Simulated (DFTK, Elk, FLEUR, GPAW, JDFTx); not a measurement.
**Fitting the PBEsol energy curve of KCl**

```cif
data_structure
_symmetry_space_group_name_H-M 'Fm-3m'
_symmetry_Int_Tables_number 225
_cell_length_a 6.2929
_cell_length_b 6.2929
_cell_length_c 6.2929
_cell_angle_alpha 90.000
_cell_angle_beta 90.000
_cell_angle_gamma 90.000
_cell_volume 249.21
loop_
_atom_site_label
_atom_site_type_symbol
_atom_site_symmetry_multiplicity
_atom_site_Wyckoff_symbol
_atom_site_fract_x
_atom_site_fract_y
_atom_site_fract_z
_atom_site_occupancy
K1 K 4 a 0.00000 0.00000 0.00000 1
Cl1 Cl 4 b 0.50000 0.00000 0.00000 1
```

The cell was scaled at fixed shape and fractions and run with Elk, all-electron APW+lo, large basis; PBEsol, k mesh 7 × 7 × 7 on the cell of 2 atoms, fermi-dirac occupations of 0.05 eV, no spin polarisation, no spin-orbit coupling. Energies are those that the program minimises, any entropy of the smearing included.

```tsv
V (Å³/atom)	energy over the lowest row (meV/atom)
29.2819	2.645
29.9049	0.507
30.5279	0.000
31.1509	0.931
31.7739	3.141
32.3969	?
33.0200	10.796
```

Task: Fit the third-order Birch-Murnaghan form, give V0, B0 and B′, and predict the energy left open.

Result: With y = (V0/V)^(2/3), E = E0 + (9 V0 B0/16) [(y - 1)³ B′ + (y - 1)² (6 - 4y)]. Least squares through the rows shown give V0 = 30.4239 Å³/atom, E0 = -0.021 meV, B0 = 18.45 GPa (1 eV/Å³ = 160.218 GPa) and B′ = 5.05, with a largest miss of 0.003 meV. At V = 32.3969 the form with these constants gives 6.470 meV; the run gave 6.463 meV an atom. Other set-ups at this level, from all their volumes (Å³/atom, GPa): DFTK, PseudoDojo SR PBEsol 0.4.1 standard (PBEsol): V0 30.406, B0 18.45; FLEUR, all-electron, FLAPW: V0 30.429, B0 18.5; GPAW, PAW data sets generated for this functional: V0 30.396, B0 18.79; JDFTx, PseudoDojo-SR-PBEsol-0.4.1-standard: V0 30.405, B0 18.46.

Wall times with 2 atoms in the input, where recorded: PBEsol equation of state in GPAW, 1.9 min on one thread of Intel Xeon Platinum 8488C (Sapphire Rapids). The hosts were shared with other jobs.
